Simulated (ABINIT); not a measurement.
NbH2:

```
Nb H
1.0
     0.00000    2.28150    2.28150
     2.28150    0.00000    2.28150
     2.28150    2.28150    0.00000
Nb H
1 2
Direct
  0.00000 0.00000 0.00000
  0.75000 0.75000 0.75000
  0.25000 0.25000 0.25000
```

```yaml
Program: ABINIT 10.8.3 (patched build)
Task: single point
Functional: PBE
Potentials_or_basis: JTH PAW PBE v2.0
Cutoff: 680 eV
k_mesh: 10 × 10 × 10
Occupations: fermi-dirac, width 0.05 eV
Spin: no spin polarisation
```

On this cell: pressure -0.7 GPa; largest force zero by symmetry; band gap on the k mesh none (metal or under the smearing width).

The same run follows on a disturbed copy (atoms moved at random, drawn with an rms of 0.05 Å):

```
CELL_PARAMETERS angstrom
0.00000 2.28150 2.28150
2.28150 0.00000 2.28150
2.28150 2.28150 0.00000
ATOMIC_POSITIONS crystal
Nb 0.01677 0.99267 0.00338
H 0.75739 0.73984 0.74949
H 0.24465 0.25261 0.24535
```

Q: What does the disturbed cell give?

A: The energy (extrapolated to zero smearing) moves by +5.3 meV/atom; pressure -0.5 GPa; largest force 0.457 eV/Å; band gap on the k mesh none (metal or under the smearing width).

Forces in eV/Å, atoms in the order of the input:
```
Nb  -0.063 -0.397 -0.218
H    0.067  0.081  0.108
H   -0.004  0.316  0.110
```

Stress tensor (GPa, compression positive):
```
-0.36  0.01  1.29
 0.01 -0.61 -0.44
 1.29 -0.44 -0.42
```

Cost: of two timed runs behind this (PBE single point; inputs of 3 atoms), the shorter took 20 s of wall time and the longer 3 min, on one thread of Arm Neoverse V1. Launch command: `abinit run.abi > log 2>&1`. The hosts were shared with other jobs, which can slow a run.
